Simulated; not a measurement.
# Ta2O5 (C2): band structure with PBEsol

Aim: the band structure of Ta2O5 with PBEsol.

Everything below comes from runs of the program. Logs are shortened: lines on timing, memory, paths and dates and some standing lists are left out, and cuts for length are marked.

## (1) The structure

Symmetry: C2, No. 5, monoclinic system. Conventional cell: a = 8.837 Å, b = 6.654 Å, c = 6.110 Å, α = 90.00°, β = 133.12°, γ = 90.00°. Around Ta (site symmetry 1) lie 5 O at 1.87 to 2.08 Å. O (site symmetry 1) is surrounded by 2 Ta at 1.90 to 1.94 Å. O (site symmetry 1) is surrounded by 2 Ta at 1.87 to 2.08 Å. O (site symmetry 2) has 2 Ta at 1.93 Å as nearest neighbours.

The cell comes from a database or a generator and needn't be the stable form of this composition.

## (2) Band structure, PBEsol

Contents of input.yaml:

```yaml
crystal:
  lattice:
    - [4.418622, -3.326762, 0.0]
    - [4.418622, 3.326762, 0.0]
    - [-4.175894, 0.0, 4.459733]
  atoms:
    - { symbol: Ta, position: [0.794734, 0.768067, 0.880912] }
    - { symbol: Ta, position: [0.231933, 0.205266, 0.119088] }
    - { symbol: O, position: [0.016837, 0.502783, 0.031111] }
    - { symbol: O, position: [0.107214, 0.082077, 0.273689] }
    - { symbol: O, position: [0.917923, 0.892786, 0.726311] }
    - { symbol: O, position: [0.497217, 0.983163, 0.968889] }
    - { symbol: O, position: [0.54314, 0.45686, 0.5] }
hamiltonian:
  xc: pbesol
  pseudopotentials: { kind: paw }
kpoints:
  mp_grid: { grid: [6, 6, 6] }
  band_path:
    path:
      - [[0.0, -0.5, 0.5], [0.0, 0.0, 0.0], [-0.5, 0.0, 0.0]]
      - [[-0.5, -0.5, 0.5], [0.0, 0.0, 0.0], [0.5, 0.0, -0.5]]
      - [[0.5, -0.5, 0.0], [0.0, 0.0, 0.0], [0.0, 0.0, -0.5]]
      - [[0.0, -0.5, 0.0], [0.0, 0.0, 0.0]]
    npoints: 10
scf:
  occupations: { method: fermi_dirac, width: 0.05 }
  n_extra_bands: 17
output:
  forces: true
  stress: true
  eigenvalues: true
  fatbands: false
```

Potentials or basis: built-in PAW.

Launch:

```bash
> dft run input.yaml --threads 4 --pin off --max-ram 11264MiB --backend cpu --events-out ev --progress --plain --runs-dir out
```

The log of the run:

```text
Warning: RAYON_NUM_THREADS=4 ignored (pool sized by the plan → 4); use --threads N
scf.n_extra_bands = 17 over 28 filled bands (N_el = 56.0): the run solves 45 bands
Engine: dft, aarch64-unknown-linux-gnu
Pseudopotentials: kind: paw
Pseudopotential: Ta, paw, valence charge 13, recommended cutoff 420 eV (normal), Ta.paw
Pseudopotential: O, paw, valence charge 6, recommended cutoff 420 eV (normal), O.paw
Functional definition: PBEsol
  exchange = pbesol_x
  correlation = pbesol_c
Crystal: 7 atoms, lattice volume = 131.114 Å³
Basis set: ecut = 420 eV, 2573 PW (Γ), exchange–correlation on 80×80×90 points (8 copies of the dense FFT grid, shifted against one another)
Bands: 45, of which v1, the nominal top of the filled ones, is band 28 counted from 1 (27 counted from 0)
Symmetry: 2 space group operations
Space group: C2 (ITA 5), of the structure as read, at distance tolerance 5.1e-5 Å
k-points: 68 of 216 (time reversal used)
Non-local potential: Ta, projectors of the file, l = 0: 3, l = 1: 2, l = 2: 2, l = 3: 1
Non-local potential: O, projectors of the file, l = 0: 2, l = 1: 2, l = 2: 1
PAW form: soft (Blöchl's): semilocal exchange-correlation on the pseudo side does not see the compensation charge
PAW frozen core: Ta, regenerated for the run's functional, and the local potential with it (the file was generated under x = pbe(κ = 0.804, μ = 0.2195149727645171), c = pbe(β = 0.06672455060314922))
PAW frozen core: O, regenerated for the run's functional, and the local potential with it (the file was generated under x = pbe(κ = 0.804, μ = 0.2195149727645171), c = pbe(β = 0.06672455060314922))
PAW one-centre angular grid: Ta, 590 points (default); XC on 64 Gauss nodes
PAW one-centre angular grid: O, 110 points (default); XC on 64 Gauss nodes
Initial density: superposition of atomic densities (neutral atoms: chi_scale 0, normalization atom), corrected by the library's trained network
Initial wavefunctions: pseudopotential atomic-orbital guess
Functional: x = pbesol(κ = 0.804, μ = 0.12345679012345678), c = pbesol(β = 0.046)
SCF iter   1: F=—  HF=-22423.662403 eV  |F-HF|=—  |Δ(HF+E_count)|=         —  Δρ=1.48e-2  dr2=2.63e-1  ethr=1.77e-3  ⟨swp⟩=6.0  Hψ=12823  notcnv=0  defer=262
preconditioner: auto → Resta (q_TF=auto, 2.368 Å⁻¹)  ε∞=3.1  [insulator: Δε(μ)=3.011 eV  Ē_g=14.013 eV  σ=0.050 eV  W_gap=1.00  n_scr=26 (ndim 8)  ℏωp=20.5 eV  f_vac=0.297  D(μ)=0.00/eV (n_scr^D=0)  ε∞_Penn≈3.1]
SCF iter   2: F=—  HF=-22423.619107 eV  |F-HF|=—  |Δ(HF+E_count)|=   4.33e-2  Δρ=6.56e-3  dr2=4.50e-2  ethr=4.69e-4  ⟨swp⟩=2.1  Hψ=5075  notcnv=0  defer=662
SCF iter   3: F=—  HF=-22423.609296 eV  |F-HF|=—  |Δ(HF+E_count)|=   9.81e-3  Δρ=1.32e-3  dr2=1.15e-3  ethr=8.04e-5  ⟨swp⟩=2.0  Hψ=3993  notcnv=0  defer=662
SCF iter   4: F=—  HF=-22423.610419 eV  |F-HF|=—  |Δ(HF+E_count)|=   1.12e-3  Δρ=4.68e-4  dr2=2.71e-4  ethr=2.05e-6  ⟨swp⟩=2.0  Hψ=4045  notcnv=0  defer=662
SCF iter   5: F=—  HF=-22423.610424 eV  |F-HF|=—  |Δ(HF+E_count)|=   4.60e-6  Δρ=1.39e-4  dr2=3.32e-5  ethr=4.83e-7  ⟨swp⟩=2.0  Hψ=3605  notcnv=0  defer=662
SCF iter   6: F=—  HF=-22423.610568 eV  |F-HF|=—  |Δ(HF+E_count)|=   1.44e-4  Δρ=6.55e-5  dr2=7.47e-6  ethr=5.92e-8  ⟨swp⟩=2.0  Hψ=3629  notcnv=0  defer=662
SCF iter   7: F=—  HF=-22423.610571 eV  |F-HF|=—  |Δ(HF+E_count)|=   3.26e-6  Δρ=2.60e-5  dr2=1.35e-6  ethr=1.33e-8  ⟨swp⟩=2.1  Hψ=3015  notcnv=0  defer=662
SCF iter   8: F=—  HF=-22423.610573 eV  |F-HF|=—  |Δ(HF+E_count)|=   1.31e-6  Δρ=2.09e-5  dr2=5.19e-7  ethr=2.42e-9  ⟨swp⟩=2.0  Hψ=3657  notcnv=0  defer=662
SCF iter   9: F=-22423.610573 eV  HF=-22423.610573 eV  |F-HF|=2.20e-8  |Δ(HF+E_count)|=   5.96e-8  Δρ=4.10e-6  dr2=2.21e-8  ethr=1.79e-10  ⟨swp⟩=9.3  Hψ=15200  notcnv=0
SCF 1 converged in 9 iterations: F = -22423.610573 eV  dr2 = 2.21e-8
NSCF: frozen V_eff on 74 k-points
SCF converged after 9 iterations
Free energy (F): -22423.610573 eV
Harris-Foulkes:  -22423.610573 eV  (|F-HF|=2.20e-8)
Internal energy: -22423.610573 eV  (E = F + TS)
E sigma→0 (E₀):  -22423.610573 eV
Fermi energy:    4.539820 eV
--- Per-component energies (eV) ---
  E_band       = -743.584033
  E_kinetic    = 1591.397666
  E_local      = -5514.251405  (includes V_loc(G=0)·N_el)
  E_nonlocal   = 276.747475
  E_hartree    = 2088.717445
  E_xc         = -791.286384
  E_vxc        = -865.465075  (∫ρ·V_xc dr)
  E_paw        = -17307.283261  (= ΣΔE_a)
  E_vpaw       = -409.456693  (= ΣTr[D̂ρ^β])
  E_aug_tail   = 0.012431  (compensation charges beyond the density's cutoff)
  E_ewald      = -2768.268272
  E_core_change = 0.603732  (= ΣΔE_core)
  E_smearing   = -0.000000  (= −TS)
  E_closure    = 0.000000  (closes the sum)
  Σ components = -22423.610573   (vs F -22423.610573, Δ=0.00e0)
--- Forces (eV/Å), atoms counted from 1 ---
  atom   1  Ta     0.20500398     0.01615702    -0.04870321
  atom   2  Ta    -0.20500398     0.01615702     0.04870321
  atom   3  O      0.02276489    -0.09616616    -0.12349205
  atom   4  O      0.31572765    -0.01705481    -0.49430576
  atom   5  O     -0.31572765    -0.01705481     0.49430576
  atom   6  O     -0.02276489    -0.09616616     0.12349205
  atom   7  O      0.00000000     0.19413383    -0.00000000
  max |Σ_I F_I| component: 5.94e-6 eV/Å
--- Stress (GPa, compression-positive) ---
       -5.159440       0.000000      -0.644968
        0.000000      -3.911848      -0.000000
       -0.644968      -0.000000      -4.236230
  P = ⅓ Tr σ = -4.4358 GPa (-44.358 kbar)
--- Band table (eV; the first three rows and the last of 68) ---
  k-point 0: bands = ["-64.1736", "-64.1594", "-31.0103", "-30.9093", "-30.8196", "-30.8143", "-30.7632", "-30.6028", "-14.2341", "-13.3559", "-13.2728", "-12.8927", "-12.6114", "-1.9388", "-1.4017", "-1.3812", "-0.8204", "-0.2872", "-0.2426", "0.0708", "0.1690", "1.0616", "1.5135", "2.0287", "2.0731", "2.1966", "2.7939", "2.8217", "6.4295", "6.4534", "7.8241", "7.9712", "8.2380", "9.1613", "9.1635", "10.5897", "11.1007", "11.4527", "13.4063", "13.8171", "14.5776", "15.4192", "15.7494", "15.9092", "15.9767"]
  k-point 1: bands = ["-64.1735", "-64.1595", "-31.0063", "-30.9100", "-30.8202", "-30.8167", "-30.7543", "-30.6126", "-14.1979", "-13.3556", "-13.2738", "-12.9139", "-12.6282", "-1.9416", "-1.4454", "-1.3944", "-0.7243", "-0.6382", "-0.0784", "0.1792", "0.4887", "1.0396", "1.5224", "1.9721", "2.0589", "2.1356", "2.5430", "2.7010", "6.5583", "6.6848", "7.8050", "8.1579", "8.2566", "9.0484", "9.1192", "10.5823", "11.0654", "11.6192", "12.7097", "13.7692", "14.5376", "14.9761", "15.6998", "15.9645", "16.2067"]
  k-point 2: bands = ["-64.1733", "-64.1597", "-30.9981", "-30.9114", "-30.8256", "-30.8166", "-30.7329", "-30.6370", "-14.1221", "-13.3540", "-13.2759", "-12.9491", "-12.6738", "-1.9471", "-1.6094", "-1.3889", "-0.6848", "-0.4592", "-0.2062", "0.4325", "0.8729", "0.9870", "1.4381", "1.8546", "1.9731", "2.0306", "2.3150", "2.4437", "6.7743", "7.1737", "7.7381", "8.0870", "8.6617", "8.8321", "9.0651", "10.6092", "11.0701", "11.4833", "12.1028", "13.7368", "14.4440", "14.6747", "15.1251", "15.5664", "16.3509"]
  k-point 67: bands = ["-64.1724", "-64.1606", "-30.9794", "-30.9278", "-30.8553", "-30.7963", "-30.7084", "-30.6553", "-13.9340", "-13.3759", "-13.2874", "-13.1854", "-12.6006", "-2.0436", "-1.6042", "-1.3804", "-0.8596", "-0.6212", "0.3103", "0.3113", "0.6324", "1.0318", "1.4321", "1.4621", "1.9489", "2.4333", "2.6324", "2.6841", "6.1068", "6.8559", "8.0169", "8.0855", "8.6786", "9.4403", "10.3090", "10.5601", "10.9469", "11.2450", "11.7616", "13.5062", "14.0400", "14.1310", "14.6379", "14.9623", "16.0354"]
```

Run time: 15 s. Hardware: 4 threads of Arm Neoverse V1, shared host; peak memory 0.62 GiB.

What came out:

| Quantity | Value |
| --- | --- |
| Free energy | -22423.6106 eV |
| Pressure | -4.4 GPa |
| Largest force | 0.587 eV/Å |
| Band gap on the k mesh | 3.29 eV, indirect (least direct gap 3.42 eV) |
| Band gap along the path | 3.28 eV, indirect (least direct gap 3.42 eV) |

Forces on the atoms (eV/Å):
```
Ta   0.205  0.016 -0.049
Ta  -0.205  0.016  0.049
O    0.023 -0.096 -0.123
O    0.316 -0.017 -0.494
O   -0.316 -0.017  0.494
O   -0.023 -0.096  0.123
O    0.000  0.194  0.000
```

Stress tensor (GPa, compression positive):
```
-5.16  0.00 -0.64
 0.00 -3.91  0.00
-0.64  0.00 -4.24
```

Levels at the corners of the path, in eV from the valence-band top:
```csv
point,band 25,band 26,band 27,band 28,band 29,band 30,band 31,band 32
X,-0.90,-0.50,-0.28,-0.04,3.95,5.02,5.24,6.09
Γ,-0.75,-0.63,-0.03,0.00,3.61,3.63,5.00,5.15
Y,-1.00,-0.58,-0.50,-0.22,3.79,4.88,5.12,5.60
L,-0.87,-0.39,-0.19,-0.14,3.28,4.03,5.19,5.26
Γ,-0.75,-0.63,-0.03,0.00,3.61,3.63,5.00,5.15
Z,-0.90,-0.50,-0.28,-0.04,3.95,5.02,5.24,6.09
N,-1.29,-1.07,-0.15,-0.03,4.62,4.89,5.25,5.43
Γ,-0.75,-0.63,-0.03,0.00,3.61,3.63,5.00,5.15
M,-0.85,-0.81,-0.58,-0.43,4.06,4.61,4.87,5.27
R,-1.00,-0.58,-0.50,-0.22,3.79,4.88,5.12,5.60
Γ,-0.75,-0.63,-0.03,0.00,3.61,3.63,5.00,5.15
```

Caveat: the pressure holds a Pulay correction of +0.5 GPa for the finite cutoff; spin-orbit coupling is left out, which moves the levels of the heavy elements; the PAW data sets come from PBE, with cores solved anew for the run's functional, which leaves a small shift of forces and pressure. PBEsol gaps usually lie below the measured ones, often by a third to a half.
